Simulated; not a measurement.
Runs of the program on ZrO2. The structure is cubic, space group Fm-3m (No. 225). The conventional cell has a = 5.090 Å, b = 5.090 Å, c = 5.090 Å, α = 90.00°, β = 90.00°, γ = 90.00°. Zr (site symmetry m-3m) has 8 O at 2.20 Å as nearest neighbours. O (site symmetry -43m) is surrounded by 4 Zr at 2.20 Å. Measurements of this composition are mostly on another form, of space group No. 14.

```tsv
level	cutoff (eV)	gap on the mesh (eV)	pressure (GPa)
LDA	289	3.30	(c)
r2SCAN	290	3.93	-0.2
PBE	290	(b)	3.7
PBEsol	290	3.34	(a)
```

Alike in all rows: task band structure; potentials or basis all-electron LAPW, scalar-relativistic; no spin polarisation; cell as given; k mesh 9 × 9 × 9; smearing fermi-dirac 0.05 eV; basis error allowed 0.002 eV/atom.

Fill in the values left out.

(a) -3.8; (b) 3.41; (c) -9.4.

A k mesh can miss the band edges, and the runs leave out spin-orbit coupling on Zr.

Run times: 4 timed runs behind this (inputs of 3 atoms) needed 8.6 to 10 s of wall time each, on 2 threads of Arm Neoverse V2. Among them: PBEsol band structure, 8.6 s; r2SCAN band structure, 10 s. This isn't a like-for-like benchmark. The hosts were shared, and the program was a development build.
